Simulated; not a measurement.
GaN: opening a crack plane

GaN, F-43m, a = 4.548 Å. This isn't the usual stable structure of the compound. The program: PBE, PAW, 420 eV, Γ-centred 8×8×3 mesh on 8 atoms, Gaussian smearing 0.05 eV; no spin polarisation. One cut on (0-10) per cell of 8 atoms is opened rigidly by x, between planes of Ga and N that stand 1.14 Å apart; y is the energy per area (10.344 Å², 1 eV/Å² = 16.02 J/m²).

```
x (Å) y (J/m²)
 0.00     0.000
 0.25     0.510
 0.50     1.753
 0.75     3.292
 1.00     4.750
 1.50         ?
 2.00     7.655
 3.00     8.219
 4.50     8.362
 6.00     8.405
```

Fit the universal binding curve y = W[1 − (1 + x/l) e^(−x/l)] to the other rows, give the peak stress, and predict the missing value.

Least squares gives W = 8.46 J/m² and l = 0.546 Å. The stress dy/dx peaks at x = l with W/(e l) = 57.0 GPa, for rigid faces. At x = 1.50: x/l = 2.747, y = 6.428 J/m². The run gave 6.742 J/m², so the fit is 0.314 J/m² too low, 3.7 % of the span of the series, against an rms of 0.135 J/m² on the fitted rows. One length l has to serve both the bottom of the well and the tail, and here they ask for different ones.

Cost: 12 runs of about 4.7 core-minutes in all, on Arm Neoverse V2 (shared hosts).